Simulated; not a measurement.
Runs of the program on SnGe3. It takes space group I4/mmm (No. 139, tetragonal). Conventional cell: a = 4.364 Å, b = 4.364 Å, c = 8.899 Å, α = 90.00°, β = 90.00°, γ = 90.00°. Around Sn (site symmetry 4/mmm) lie 12 Ge at 3.09 to 3.12 Å. Ge (site symmetry 4/mmm) has 4 Sn at 3.09 Å and 8 Ge at 3.12 Å as nearest neighbours. Ge (site symmetry -4m2) has 8 Ge at 3.09 to 3.12 Å and 4 Sn at 3.12 Å as nearest neighbours. The cell comes from a database or a generator and needn't be the stable form of this composition.

```tsv
share of exact exchange	gap on the mesh (eV)	pressure (GPa)
0.1	none	(a)
0.15	none	0.0
0.05	none	0.7
0.2	none	-0.4
```

Alike in all rows: task single point; level HSE06 form with a typed share of exact exchange; potentials or basis built-in PAW; no spin polarisation; cell as given; k mesh 5 × 5 × 5; cutoff (eV) 420; smearing fermi-dirac 0.05 eV; the mesh is coarse, so values aren't converged.

**Question.** Estimate the missing entries.

**Answer.** (a) 0.4.

Caveats: all runs use coarse meshes; the PAW data sets come from PBE, with cores solved anew for the run's functional, which leaves a small shift of forces and pressure; the thresholds are loose for stress.

A k mesh can miss the band edges, and the runs leave out spin-orbit coupling on Ge, Sn.

A gap of «none» marks a metal or a gap under the smearing width.

Cost: 4 timed runs behind this (inputs of 4 atoms) took 94 s to 1.8 min of wall time each, on 2 threads of Intel Xeon at 2.7 GHz. Launch command: `dft run input.yaml --threads 2 --pin off --max-ram 5632MiB --backend cpu --events-out ev --progress --plain --runs-dir out`. The hosts were shared with other jobs. The program was a development build.
